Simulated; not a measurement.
**Sb: stiffness from a series of strains**

```xyz
1
Lattice="3.1600 0.0000 0.0000 0.0000 3.1600 0.0000 0.0000 0.0000 3.1600" Properties=species:S:1:pos:R:3 pbc="T T T"
Sb    0.0000    0.0000    0.0000
```

The cell is COD entry 9013008, as deposited and not checked against the literature; nothing was relaxed.

Spin–orbit coupling is left out, though it moves levels of the heavy atoms by tenths of an eV or more.

Method: DFT, PBE, all-electron LAPW, scalar-relativistic.

The runs use a Γ-centred 13×13×13 k mesh, Fermi–Dirac smearing of 0.05 eV, basis error target 1 meV/atom, no spin polarisation.

The strain is applied along the Cartesian axes of the cell as listed (γ is the engineering shear, twice εxy = εyz = εzx). Fractional coordinates are held (clamped ions).

σ is the change of stress from the unstrained cell, whose pressure is -2.50 GPa (positive in compression); in σ tension is positive, so slopes are stress–strain coefficients at that pressure. In a metal the k mesh adds noise.

Only quantities that a quadratic follows smoothly over the whole series are listed; rougher ones are left out.

| γ | σxy (GPa) |
| --- | --- |
| -0.0300 | -0.44 |
| -0.0200 | -0.29 |
| -0.0100 | -0.13 |
| 0.0000 | 0.00 |
| 0.0200 | 0.33 |
| 0.0300 | 0.51 |

(1) Fit the series and read off the stiffness at zero strain.

(2) One run, at γ = 0.0100, is withheld. Predict its row.

Results:

(1) Least-squares fits y = p0 + p1 x + p2 x² to the rows give σxy (GPa): p1 = 15.7, p2 = 27. So C44 (clamped ions) = 16 GPa.

(2) The fits give 0.17; the run gave 0.15.

Time and hardware: 7 timed runs behind this needed 5.5 to 31 s of wall time each (median 30 s), on one thread of Arm Neoverse N1 (where recorded). Launch command of the longest: `dft run input.yaml --threads 1 --pin off --max-ram 3072MiB --backend cpu --events-out ev --progress --plain --runs-dir out`. Some hosts were shared, so the times are rough. The program was a development build.
